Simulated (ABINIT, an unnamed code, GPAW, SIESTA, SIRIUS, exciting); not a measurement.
# MgSi: 6 runs at one level of theory

```xyz
2
Lattice="2.9084 0.0000 0.0000 0.0000 2.9084 0.0000 0.0000 0.0000 4.1034" Properties=species:S:1:pos:R:3 pbc="T T T"
Si    1.4730    1.3973    2.0029
Mg   -0.0128    0.0234    0.0126
```

The cell comes from a database or a generator and needn't be the stable form of this composition.

Atoms were shifted at random by some hundredths of an Å from the given cell, which wasn't relaxed again for these runs.

Alike in all runs: task single point; functional PBEsol; k mesh 9 × 9 × 7; occupations fermi-dirac, width 0.05 eV; no spin polarisation; no spin-orbit coupling. Pressure is positive in compression and, in plane waves, holds the error of the finite cutoff.

```json
{"program and potentials": "SIESTA, files PseudoDojo sr-pbesol-0.4.1-standard, DZP (energy shift 0.003 Ry; two zetas on semicore shells)", "plane-wave cutoff (eV)": "-", "notes": "atomic basis", "pressure (GPa)": "1.07", "largest force (eV/Å)": "0.320", "energy over the undisturbed cell (meV/atom)": "7.73"}
{"program and potentials": "exciting, all-electron LAPW+lo, shipped species files, valence relativity iora*", "plane-wave cutoff (eV)": "-", "notes": "-", "pressure (GPa)": "-", "largest force (eV/Å)": "0.276", "energy over the undisturbed cell (meV/atom)": "6.68"}
{"program and potentials": "ABINIT, PseudoDojo NC SR PBEsol v0.4.1 standard", "plane-wave cutoff (eV)": "1143", "notes": "-", "pressure (GPa)": "-1.21", "largest force (eV/Å)": "0.276", "energy over the undisturbed cell (meV/atom)": "6.74"}
{"program and potentials": "SIRIUS, PseudoDojo 0.4.1 PBEsol standard (scalar relativistic)", "plane-wave cutoff (eV)": "1152", "notes": "-", "pressure (GPa)": "-1.21", "largest force (eV/Å)": "0.279", "energy over the undisturbed cell (meV/atom)": "-"}
{"program and potentials": "GPAW, PAW data sets generated for this functional", "plane-wave cutoff (eV)": "800", "notes": "-", "pressure (GPa)": "-1.21", "largest force (eV/Å)": "0.274", "energy over the undisturbed cell (meV/atom)": "6.69"}
{"program and potentials": "unnamed code, all-electron LAPW, scalar-relativistic", "plane-wave cutoff (eV)": "-", "notes": "-", "pressure (GPa)": "-1.30", "largest force (eV/Å)": "0.272", "energy over the undisturbed cell (meV/atom)": "-"}
```

Force on atom 2 (Mg), eV/Å:

```csv
program and potentials,x,y,z
"SIESTA, files PseudoDojo sr-pbesol-0.4.1-standard, DZP (energy shift 0.003 Ry; two zetas on semicore shells)",0.065,-0.158,-0.270
"exciting, all-electron LAPW+lo, shipped species files, valence relativity iora*",0.056,-0.140,-0.231
"ABINIT, PseudoDojo NC SR PBEsol v0.4.1 standard",0.057,-0.141,-0.230
"SIRIUS, PseudoDojo 0.4.1 PBEsol standard (scalar relativistic)",0.059,-0.143,-0.232
"GPAW, PAW data sets generated for this functional",0.055,-0.139,-0.229
"unnamed code, all-electron LAPW, scalar-relativistic",0.055,-0.138,-0.228
```

The pressure spans -1.30 (unnamed code, all-electron LAPW, scalar-relativistic) to 1.07 GPa (SIESTA, files PseudoDojo sr-pbesol-0.4.1-standard, DZP (energy shift 0.003 Ry; two zetas on semicore shells)), with all-electron results at -1.30. The pressure on the cell as given of SIESTA, files PseudoDojo sr-pbesol-0.4.1-standard, DZP (energy shift 0.003 Ry; two zetas on semicore shells) lies far from the others; the cause wasn't traced. Rows in atomic bases carry the error of their basis and grid, which can be large.

Differences between rows come from potentials, basis sets and numerical settings, since the functional is the same but for its coding. Runs on potential files found faulty are left out.

Wall times with 2 atoms in the input: PBEsol single point in the unnamed code, 22 s, on one thread. The times give a sense of scale. The hosts were shared, so the times are rough. The unnamed code was a development build.
